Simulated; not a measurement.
# YbS (Fm-3m): relaxation of cell and atoms with PBE+D4

Aim: the relaxation of cell and atoms of YbS with PBE+D4.

All numbers are computed with an electronic-structure code; they aren't measurements. Logs are shortened: lines on timing, memory, paths and dates and some standing lists are left out, and cuts for length are marked.

### 1 The structure

Symmetry: Fm-3m, No. 225, cubic system. The conventional cell has a = 5.677 Å, b = 5.677 Å, c = 5.677 Å, α = 90.00°, β = 90.00°, γ = 90.00°. Yb (site symmetry m-3m) has 6 S at 2.84 Å as nearest neighbours. S (site symmetry m-3m) has 6 Yb at 2.84 Å as nearest neighbours.

### 2 Relaxation of cell and atoms, PBE+D4, collinear spin, ferromagnetic start

input.yaml

```yaml
crystal:
  lattice:
    - [0.0, 2.8385, 2.8385]
    - [2.8385, 0.0, 2.8385]
    - [2.8385, 2.8385, 0.0]
  atoms:
    - { symbol: Yb, position: [0.5, 0.5, 0.5], spin: 1.0 }
    - { symbol: S, position: [0.0, 0.0, 0.0] }
hamiltonian:
  xc: pbe
  pseudopotentials: { kind: paw }
  dispersion: d4
magnetization:
  spin_polarized: true
kpoints:
  mp_grid: { grid: [8, 8, 8] }
scf:
  occupations: { method: fermi_dirac, width: 0.05 }
output:
  forces: true
  stress: true
relax:
  f_tol: 0.01
  max_steps: 40
  cell: { stress_tol: 0.05 }
```

Potentials or basis: built-in PAW.

Launch:

```sh
$ dft run input.yaml --threads 2 --pin off --max-ram 5632MiB --backend cpu --events-out ev --progress --plain --runs-dir out
```

Log:

```text
Warning: where an SCF of this run starts from atoms to list the orders of its open shells, Yb (site 0, from 0) starts with 0.44 μB on its 4f shell and 0.44 μB on its 5d shell, in the place of the 1.00 μB that the deck gives it: its open shells can hold no more by Hund's first rule. To start from spheres of the given moment, type scf.initial_density.shell_occupations: []
Warning: RAYON_NUM_THREADS=2 ignored (pool sized by the plan → 2); use --threads N
Engine: dft, aarch64-unknown-linux-gnu
Pseudopotentials: kind: paw
Pseudopotential: Yb, paw, valence charge 24, recommended cutoff 420 eV (normal), Yb.paw
Pseudopotential: S, paw, valence charge 6, recommended cutoff 420 eV (normal), S.paw
Functional definition: PBE
  parameter kappa = 0.804
  parameter beta = 0.06672455060314922
  exchange = pbe_x(kappa = kappa, mu = beta*pi^2/3)
  correlation = pbe_c(beta = beta)
Crystal: 2 atoms, lattice volume = 45.740 Å³
Basis set: ecut = 420 eV, 893 PW (Γ), exchange–correlation on 54×54×54 points (8 copies of the dense FFT grid, shifted against one another)
Bands: 20, of which v1, the nominal top of the filled ones, is band 15 counted from 1 (14 counted from 0)
Symmetry: 48 space group operations
Space group: Fm-3m (ITA 225), of the structure as read, at distance tolerance 3.6e-5 Å
Magnetic group: BNS 225.116 (UNI 1618), of the structure as read, at distance tolerance 3.6e-5 Å
k-points: 29 of 512
Non-local potential: Yb, projectors of the file, l = 0: 3, l = 1: 2, l = 2: 2, l = 3: 3
Non-local potential: S, projectors of the file, l = 0: 2, l = 1: 2, l = 2: 2
PAW form: soft (Blöchl's): semilocal exchange-correlation on the pseudo side does not see the compensation charge
PAW one-centre angular grid: Yb, 590 points (default); XC on 64 Gauss nodes
PAW one-centre angular grid: S, 110 points (default); XC on 64 Gauss nodes
Initial density: superposition of atomic densities (chi_scale 0.1, normalization cell)
Starting moments: Σ|m| = 1 μB on 1 of 2 sites
Initial wavefunctions: pseudopotential atomic-orbital guess
Functional: x = pbe(κ = 0.804, μ = 0.2195149727645171), c = pbe(β = 0.06672455060314922)
SCF iter   1: F=—  HF=-14702.095401 eV  |F-HF|=—  |Δ(HF+E_count)|=         —  Δρ=3.65e-2 (↑3.65e-2 ↓2.47e-2)  dr2=1.02e0  dr2_m=2.78e-1  M=0.144 μB ∫|m|=0.179 μB  β_m=0.30  ethr=3.10e-3  ⟨swp⟩=5.9  Hψ=5764  notcnv=0
Mixer restart at iter 1: flushing history
preconditioner: auto → Kerker (q_TF=auto, 2.543 Å⁻¹)  [metal: Δε(μ)=0.092 eV  Ē_g=10.827 eV  σ=0.050 eV  W_gap=0.43  n_scr=14 (ndim 8)  ℏωp=29.1 eV  f_vac=0.000  D(μ)=2.49/eV (n_scr^D=26)]
spin=Collinear: Kerker preconditioning applied to the charge; magnetization (m = ρ↑ − ρ↓) channel mixes plain (no charge-response kernel on spin).
SCF iter   2: F=—  HF=-14701.946605 eV  |F-HF|=—  |Δ(HF+E_count)|=   1.49e-1  Δρ=2.41e-2 (↑2.41e-2 ↓2.17e-2)  dr2=5.04e-1  dr2_m=1.59e-1  M=0.113 μB ∫|m|=0.144 μB  β_m=0.65  ethr=3.10e-3  ⟨swp⟩=2.2  Hψ=1823  notcnv=0  defer=16
SCF iter   3: F=—  HF=-14702.272211 eV  |F-HF|=—  |Δ(HF+E_count)|=   3.26e-1  Δρ=2.01e-2 (↑2.01e-2 ↓1.01e-2)  dr2=3.29e-1  dr2_m=1.21e-2  M=0.021 μB ∫|m|=0.032 μB  β_m=0.47  ethr=1.68e-3  ⟨swp⟩=3.8  Hψ=3077  notcnv=0  defer=23
SCF iter   4: F=—  HF=-14701.892206 eV  |F-HF|=—  |Δ(HF+E_count)|=   3.80e-1  Δρ=5.49e-3 (↑3.13e-3 ↓5.49e-3)  dr2=2.34e-2  dr2_m=1.10e-3  M=0.005 μB ∫|m|=0.011 μB  β_m=0.74  ethr=1.10e-3  ⟨swp⟩=2.9  Hψ=2916  notcnv=0  defer=27
SCF iter   5: F=—  HF=-14701.917745 eV  |F-HF|=—  |Δ(HF+E_count)|=   2.55e-2  Δρ=3.87e-3 (↑3.27e-3 ↓3.87e-3)  dr2=2.19e-2  dr2_m=5.02e-5  M=0.001 μB ∫|m|=0.003 μB  β_m=0.87  ethr=7.81e-5  ⟨swp⟩=2.4  Hψ=2480  notcnv=0  defer=27
SCF iter   6: F=—  HF=-14701.938795 eV  |F-HF|=—  |Δ(HF+E_count)|=   2.11e-2  Δρ=1.71e-3 (↑1.47e-3 ↓1.71e-3)  dr2=6.45e-3  dr2_m=7.96e-6  M=0.000 μB ∫|m|=0.001 μB  β_m=0.93  ethr=7.31e-5  ⟨swp⟩=2.8  Hψ=2384  notcnv=0  defer=28
SCF iter   7: F=—  HF=-14701.939844 eV  |F-HF|=—  |Δ(HF+E_count)|=   1.05e-3  Δρ=3.58e-4 (↑3.46e-4 ↓3.58e-4)  dr2=2.42e-4  dr2_m=2.81e-7  M=-0.000 μB ∫|m|=0.000 μB  β_m=0.97  ethr=2.15e-5  ⟨swp⟩=2.2  Hψ=2771  notcnv=0  defer=32
[... 90 lines left out ...]
SCF iter   5: F=—  HF=-14702.010480 eV  |F-HF|=—  |Δ(HF+E_count)|=   7.30e-8  Δρ=2.87e-6 (↑2.72e-6 ↓2.87e-6)  dr2=1.57e-8  dr2_m=4.51e-12  M=-0.000 μB ∫|m|=0.000 μB  β_m=0.83  ethr=1.70e-10  ⟨swp⟩=2.0  Hψ=2034  notcnv=0
SCF iter   6: F=—  HF=-14702.010480 eV  |F-HF|=—  |Δ(HF+E_count)|=   2.85e-9  Δρ=7.41e-7 (↑7.02e-7 ↓7.41e-7)  dr2=7.19e-10  dr2_m=2.79e-12  M=0.000 μB ∫|m|=0.000 μB  β_m=0.91  ethr=5.22e-11  ⟨swp⟩=2.9  Hψ=2330  notcnv=0
SCF iter   7: F=-14702.010480 eV  HF=-14702.010480 eV  |F-HF|=5.58e-10  |Δ(HF+E_count)|=   1.35e-9  Δρ=6.78e-7 (↑6.28e-7 ↓6.78e-7)  dr2=5.57e-10  dr2_m=2.67e-13  M=0.000 μB ∫|m|=0.000 μB  ethr=2.40e-12  ⟨swp⟩=3.0  Hψ=4852  notcnv=0
the starting moments were not kept: the SCF closed with an absolute magnetisation of 1.7e-7 μB, where they sum to 1 μB in size (1 site). That is at most 0.1 of that sum. Measured as dr2_m measures the in/out step, that magnetisation stands 4.5e-14 eV from none, at or under the dr2_threshold of 8.7e-9 eV: it is no larger than a step whose dr2_m would equal this threshold.
SCF 6 converged in 7 iterations: F = -14702.010480 eV  dr2 = 5.57e-10
relax step   6: F+E_penalty+E_count = -14702.01047967 eV  Δ(F+E_penalty+E_count) = -1.405e-5 eV  max|allowed force component| = 1.657e-28 eV/Å  Δτ_max = 0.0000 Å  P = -0.002 GPa  Ω = 41.685 Å³  energy of the carried Pulay correction = +7.381e-6 eV  (7 SCF iters, dr2 threshold 8.68e-9 eV, accepted)
iter 1 solved again at ethr=5.50e-8 eV; its pass at ethr=3.10e-3 eV (dr2=1.65e-5 eV) is discarded
SCF iter   1: F=—  HF=-14702.010474 eV  |F-HF|=—  |Δ(HF+E_count)|=         —  Δρ=3.76e-7 (↑3.76e-7 ↓3.49e-7)  dr2=1.02e-10  dr2_m=3.19e-13  M=0.000 μB ∫|m|=0.000 μB  β_m=0.65  ethr=5.50e-8  ⟨swp⟩=5.0  Hψ=10629  notcnv=0
eigensolver tolerance schedule: the retry pair's looser diagonalisation over-reported the residual by 162483.26 of it (diagonalisation noise at an unbounded share of the residual, at the tolerance the schedule requests for it); recorded, not acted on — ethr = c·dr2/N_el stays at c = 1.0e-1
spin=Collinear: Kerker preconditioning applied to the charge; magnetization (m = ρ↑ − ρ↓) channel mixes plain (no charge-response kernel on spin).
SCF iter   2: F=—  HF=-14702.010474 eV  |F-HF|=—  |Δ(HF+E_count)|=   9.02e-7  Δρ=3.88e-7 (↑3.88e-7 ↓3.60e-7)  dr2=1.89e-10  dr2_m=9.59e-14  M=0.000 μB ∫|m|=0.000 μB  β_m=0.43  ethr=1.00e-12  ⟨swp⟩=4.6  Hψ=3617  notcnv=0
SCF iter   3: F=—  HF=-14702.010474 eV  |F-HF|=—  |Δ(HF+E_count)|=  6.73e-11  Δρ=1.36e-7 (↑1.35e-7 ↓1.36e-7)  dr2=1.55e-11  dr2_m=6.37e-14  M=0.000 μB ∫|m|=0.000 μB  β_m=0.42  ethr=1.00e-12  ⟨swp⟩=2.8  Hψ=2076  notcnv=0
SCF iter   4: F=—  HF=-14702.010474 eV  |F-HF|=—  |Δ(HF+E_count)|=  5.46e-12  Δρ=7.58e-8 (↑7.53e-8 ↓7.58e-8)  dr2=6.39e-12  dr2_m=1.42e-14  M=0.000 μB ∫|m|=0.000 μB  β_m=0.69  ethr=1.00e-12  ⟨swp⟩=1.0  Hψ=1160  notcnv=0
SCF iter   5: F=—  HF=-14702.010474 eV  |F-HF|=—  |Δ(HF+E_count)|=  1.46e-11  Δρ=6.08e-8 (↑5.68e-8 ↓6.08e-8)  dr2=3.59e-12  dr2_m=2.55e-15  M=0.000 μB ∫|m|=0.000 μB  β_m=0.85  ethr=1.00e-12  ⟨swp⟩=1.0  Hψ=1160  notcnv=0
SCF iter   6: F=—  HF=-14702.010474 eV  |F-HF|=—  |Δ(HF+E_count)|=  1.09e-11  Δρ=4.19e-8 (↑4.02e-8 ↓4.19e-8)  dr2=2.33e-12  dr2_m=3.47e-16  M=0.000 μB ∫|m|=0.000 μB  β_m=0.92  ethr=1.00e-12  ⟨swp⟩=1.0  Hψ=1161  notcnv=0
SCF iter   7: F=-14702.010474 eV  HF=-14702.010474 eV  |F-HF|=0.00e0  |Δ(HF+E_count)|=    0.00e0  Δρ=1.18e-8 (↑1.15e-8 ↓1.18e-8)  dr2=2.10e-13  dr2_m=1.47e-17  M=0.000 μB ∫|m|=0.000 μB  ethr=1.00e-12  ⟨swp⟩=5.4  Hψ=5926  notcnv=0
the starting moments were not kept: the SCF closed with an absolute magnetisation of 4.6e-9 μB, where they sum to 1 μB in size (1 site). That is at most 0.1 of that sum. Measured as dr2_m measures the in/out step, that magnetisation stands 2.8e-17 eV from none, at or under the dr2_threshold of 2.0e-11 eV: it is no larger than a step whose dr2_m would equal this threshold.
SCF 7 converged in 7 iterations: F = -14702.010474 eV  dr2 = 2.10e-13
relax step   7: F+E_penalty+E_count = -14702.01047355 eV  Δ(F+E_penalty+E_count) = +6.116e-6 eV  max|allowed force component| = 2.572e-28 eV/Å  Δτ_max = 0.0000 Å  P = -0.002 GPa  Ω = 41.685 Å³  stress off target by 2.38e-3 GPa  SCF on the basis re-selected at this cell (its energy is not comparable with the rows above)  (7 SCF iters)
basis re-selected at this cell: Δ(F+E_penalty+E_count) = +6.116e-6 eV, ΔP = -0.000 GPa vs the last step (what re-selecting the basis moved, of the pressure what is left beyond the Pulay correction that the steps carried, after the strain that the cell walked since its last selection, with what the two solves' SCF thresholds leave and, on support functions, any second-order correction that the steps lacked; it is no measure of the basis error at this ecutwfc). This SCF's stress stands 2.38e-3 GPa from its target on what of the cell is left free (relax.cell.stress_tol is 5.00e-2 GPa) and its largest allowed force component is 2.57e-28 eV/Å (relax.f_tol is 1.00e-2 eV/Å): within both
SCF converged after 7 iterations
Magnetization: 0.0000 μB (15.0000 up, 15.0000 down)
Absolute magnetization: 0.0000 μB (∫|ρ↑−ρ↓|, with the PAW one-centre terms)
Spin contamination: 0.0000 ħ² per cell (⟨S²⟩ above its minimum at these occupations)
Per-site moments (μB) at R_I (Å): [(3.0858333514366007e-9, 1.1352055527551115), (3.8997471810820106e-11, 1.1352055527551115)]
Free energy (F): -14702.010474 eV
Harris-Foulkes:  -14702.010474 eV  (|F-HF|=0.00e0)
Internal energy: -14701.998978 eV  (E = F + TS)
E sigma→0 (E₀):  -14702.004726 eV
Entropy (-TS):   -0.011496 eV (-5.748 meV/atom)
Fermi energy:    13.377370 eV
--- Per-component energies (eV) ---
  E_band       = 96.535870
  E_kinetic    = 469.108447
  E_local      = -6127.029033  (includes V_loc(G=0)·N_el)
  E_nonlocal   = 572.836373
  E_hartree    = 2680.908430
  E_xc         = -264.546909
  E_vxc        = -296.341687  (∫ρ·V_xc dr)
  E_paw        = -7951.594392  (= ΣΔE_a)
  E_vpaw       = 116.144951  (= ΣTr[D̂ρ^β])
  E_aug_tail   = 0.000004  (compensation charges beyond the density's cutoff)
  E_ewald      = -4080.985369
  E_disp       = -0.696531  (pairwise vdW)
  E_smearing   = -0.011496  (= −TS)
  E_closure    = -0.000000  (closes the sum)
  Σ components = -14702.010474   (vs F -14702.010474, Δ=0.00e0)
--- Forces (eV/Å), atoms counted from 1 ---
  atom   1  Yb     0.00000000    -0.00000000     0.00000000
  atom   2  S     -0.00000000     0.00000000     0.00000000
  max |Σ_I F_I| component: 4.95e-28 eV/Å
--- Stress (GPa, compression-positive) ---
       -0.002376      -0.000000      -0.000000
       -0.000000      -0.002376      -0.000000
       -0.000000      -0.000000      -0.002376
  P = ⅓ Tr σ = -0.0024 GPa (-0.024 kbar)
--- Relaxed structure (5 steps of the walk, 5 accepted, 2 SCFs on fresh bases) ---
  F+E_penalty+E_count = -14702.01047355 eV   max|allowed force component| = 2.572e-28 eV/Å   (the final SCF, on the basis selected at the relaxed cell)
  cell:  # Å, volume = 41.6852 Å³
    - [9.896167869588258e-34, 2.752013461224513, 2.752013461224513]
    - [2.752013461224513, 3.893978845819542e-33, 2.752013461224513]
    - [2.752013461224513, 2.752013461224513, 2.445778575789883e-33]
  atoms:
    - { symbol: Yb, position: [0.49999999999999994, 0.49999999999999994, 0.49999999999999994] }
    - { symbol: S, position: [9.541444369651143e-36, -7.067736570149849e-36, -1.6255794111205259e-35] }
```

Run time: 14 s. Hardware: 2 threads of Arm Neoverse V1, shared host; peak memory 0.35 GiB.

What came out:

```yaml
Free_energy: -14702.0105 eV
Relaxed_volume: 20.84 Å³/atom
Relaxed_cell: a = 3.892 Å, b = 3.892 Å, c = 3.892 Å, α = 60.00°, β = 60.00°, γ = 60.00°
Space_group_after_relaxing_to_0.05_Å: Fm-3m (No. 225)
Energy_gained_by_relaxing: 35.3 meV/atom
Ionic_steps: 7
Pressure_after_relaxing: 0.0 GPa
Net_moment: 0.00 μB per cell
Absolute_moment: 0.00 μB per cell
```

The path:
```csv
step,energy change (eV),largest force (eV/Å),volume (Å³)
1,0.0000,0.0000,45.74
2,-0.0531,0.0000,39.86
3,-0.0707,0.0000,42.00
4,-0.0712,0.0000,41.72
5,-0.0705,0.0000,41.72
6,-0.0705,0.0000,41.69
7,-0.0705,0.0000,41.69
```

Final structure:
```cif
data_structure
_symmetry_space_group_name_H-M 'P 1'
_symmetry_Int_Tables_number 1
_cell_length_a 3.8919
_cell_length_b 3.8919
_cell_length_c 3.8919
_cell_angle_alpha 60.000
_cell_angle_beta 60.000
_cell_angle_gamma 60.000
_cell_volume 41.69
loop_
_atom_site_label
_atom_site_type_symbol
_atom_site_fract_x
_atom_site_fract_y
_atom_site_fract_z
_atom_site_occupancy
Yb1 Yb 0.50000 0.50000 0.50000 1
S1 S 0.00000 0.00000 0.00000 1
```

Caveat: the plane-wave basis is chosen anew once the cell has moved, so the energies of steps on either side of that aren't comparable; spin-orbit coupling is left out, which moves the levels of the heavy elements; without U or exact exchange the f levels are misplaced, which can close gaps and shift moments and volumes; the starting moments weren't kept. The state reached can hang on the start; a lower one may exist.
